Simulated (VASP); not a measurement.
TlBr:

```
Tl Br
1.0
     0.00000    3.34204    3.34204
     3.34204    0.00000    3.34204
     3.34204    3.34204    0.00000
Tl Br
1 1
Direct
  0.00000 0.00000 0.00000
  0.50000 0.50000 0.50000
```

The cell comes from a database or a generator and needn't be the stable form of this composition.

```yaml
Program: VASP 6.6.1
Task: relaxation of cell and atoms
Functional: PBE
Dispersion: D3(BJ)
Potentials_or_basis: VASP PAW PBE potentials, release 64 (Tl_d, Br)
Cutoff: 600 eV
k_mesh: 8 × 8 × 8
Occupations: gaussian, width 0.02 eV
Spin: no spin polarisation
```

At the start: pressure 1.3 GPa; volume 37.33 Å³/atom.

Q: How do energy, volume and symmetry change on relaxing?

A: Over 7 steps the energy falls by 9.9 meV/atom and the volume is 38.89 Å³/atom (+4.2 %); space group Fm-3m (No. 225, to 0.05 Å).

Step by step:
```
step  energy change (eV)  largest force (eV/Å)  pressure (GPa)  volume (Å³)
   1              0.0000                0.0000            1.30        74.66
   2             -0.0198                0.0000           -0.13        77.98
   3             -0.0198                0.0000           -0.03        77.85
   4             -0.0198                0.0000            0.02        77.78
   5             -0.0198                0.0000            0.03        77.78
   6             -0.0198                0.0000            0.03        77.79
   7             -0.0198                0.0000            0.02        77.79
```

Final structure:
```
CELL_PARAMETERS angstrom
0.00000 3.38814 3.38814
3.38814 0.00000 3.38814
3.38814 3.38814 0.00000
ATOMIC_POSITIONS crystal
Tl 0.00000 0.00000 0.00000
Br 0.50000 0.50000 0.50000
```

The PBE+D3(BJ) cell relaxation behind this (2 atoms in its input) took 76 s (wall time) on one MPI rank of Intel Xeon Platinum 8488C (Sapphire Rapids). Launch command: `mpirun -np 1 vasp_std > vasp.out`. The host was shared with other jobs.
